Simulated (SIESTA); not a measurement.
**AgAu in SIESTA: the effect of pseudo set**

The system is AgAu, a slab with vacuum.

```
Au Ag
1.0
     2.91518    0.00000    0.00000
    -1.45759    2.52462    0.00000
     0.00000    0.00000   26.82660
Au Ag
3 3
Direct
  0.33333 0.66667 0.27957
  0.00000 0.00000 0.45591
  0.66667 0.33333 0.63226
  0.66667 0.33333 0.36774
  0.33333 0.66667 0.54409
  0.00000 0.00000 0.72043
```

Alike in all runs:

* Program: SIESTA 5.4.2
* Task: single point
* Functional: PBE
* Basis: DZP (energy shift 0.003 Ry; two zetas on semicore shells)
* Grid cutoff: 800 Ry
* Energy shift: 0.003 Ry
* k mesh: 10 × 10 × 1
* Occupations: fermi-dirac, width 0.05 eV
* Spin: no spin polarisation

```tsv
pseudo set	largest force (eV/Å)
PseudoDojo 0.4 standard	0.20
PseudoDojo 0.4 stringent	0.20
PseudoDojo 0.5 standard	0.20
SG15 1.2	0.11
SPMS 1.0	?
unnamed-code NC	0.22
```

Question: What does the run with pseudo set SPMS 1.0 give?

Answer: Largest force 0.15 eV/Å.

Run times: 6 timed runs behind this (PBE single point; inputs of 6 atoms) needed 76 s to 2.2 min of wall time each (median 2 min), on one thread of Arm Neoverse V2. Launch command of the longest: `siesta AgAu.fdf > AgAu.out 2>&1`. The hosts were shared with other jobs, which can slow a run.
